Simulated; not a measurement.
**Al2O3: relaxation of cell and atoms with PBEsol**

Crystal: Al2O3.

```
Al O
1.0
     1.50084    0.86651    5.76671
    -1.50084    0.86651    5.76671
     0.00000   -1.73302    5.76671
Al O
2 3
Direct
  0.30674 0.30674 0.30674
  0.80706 0.80706 0.80706
  0.19349 0.19349 0.19349
  0.41788 0.41788 0.41788
  0.97183 0.97183 0.97183
```

Measurements of this composition are mostly on another form, of space group No. 167.

* Program: an electronic-structure code
* Task: relaxation of cell and atoms
* Functional: PBEsol
* Potentials or basis: built-in PAW
* Cutoff: 420 eV (not typed: the program's choice for these potentials)
* k mesh: 10 × 10 × 10
* Occupations: fermi-dirac, width 0.05 eV
* Spin: no spin polarisation
* Target pressure: 10 GPa
* Target pressure (GPa): 10

- Relaxed volume: 8.72 Å³/atom
- Relaxed cell: a = 5.933 Å, b = 5.933 Å, c = 5.933 Å, α = 29.07°, β = 29.07°, γ = 29.07°
- Space group after relaxing (to 0.05 Å): R3m (No. 160)
- Energy change on relaxing (the enthalpy is what falls): +10.3 meV/atom
- Ionic steps: 8
- Pressure after relaxing: 10.0 GPa
- Band gap on the k mesh: 4.42 eV, direct

Step by step:
```
step  energy change (eV)  largest force (eV/Å)  volume (Å³)
   1              0.0000                0.0612        45.00
   2              0.0138                0.0794        44.31
   3              0.0441                0.0224        43.64
   4              0.0423                0.0114        43.67
   5              0.0424                0.0029        43.67
   6              0.0487                0.0031        43.67
   7              0.0513                0.0005        43.62
   8              0.0516                0.0005        43.62
```

Final structure:
```
Al O
1.0
     1.48913    0.85975    5.67872
    -1.48913    0.85975    5.67872
     0.00000   -1.71950    5.67872
Al O
2 3
Cartesian
  0.0000 0.0000 5.2232
  0.0000 0.0000 13.7491
  0.0000 0.0000 3.3004
  0.0000 0.0000 7.1179
  0.0000 0.0000 16.5559
```

Levels at points of the mesh, in eV from the valence-band top:
```
              k point  band 9  band 10  band 11  band 12  band 13  band 14  band 15  band 16
   (0.00, 0.00, 0.00)   -2.07    -1.11    -1.11     0.00     4.42     7.71     7.99    12.58
  (0.00, 0.00, -0.50)   -3.09    -2.49    -1.22    -0.89     6.91     8.10     9.73    11.73
 (0.00, -0.50, -0.50)   -2.68    -2.49    -1.56    -1.24     6.68     8.20     9.30    12.02
(-0.50, -0.50, -0.50)   -1.98    -1.82    -1.18    -1.18     5.86     6.66     7.66    12.50
```

Run time: 17 s on 2 threads of Intel(R) Xeon(R) 6975P-C (Granite Rapids) (shared host), peak memory 0.47 GiB.

Caveat: the plane-wave basis is chosen anew once the cell has moved, so the energies of steps on either side of that aren't comparable; the pressure holds a Pulay correction of +0.9 GPa for the finite cutoff; the PAW data sets come from PBE, with cores solved anew for the run's functional, which leaves a small shift of forces and pressure. A k mesh can miss the band edges.
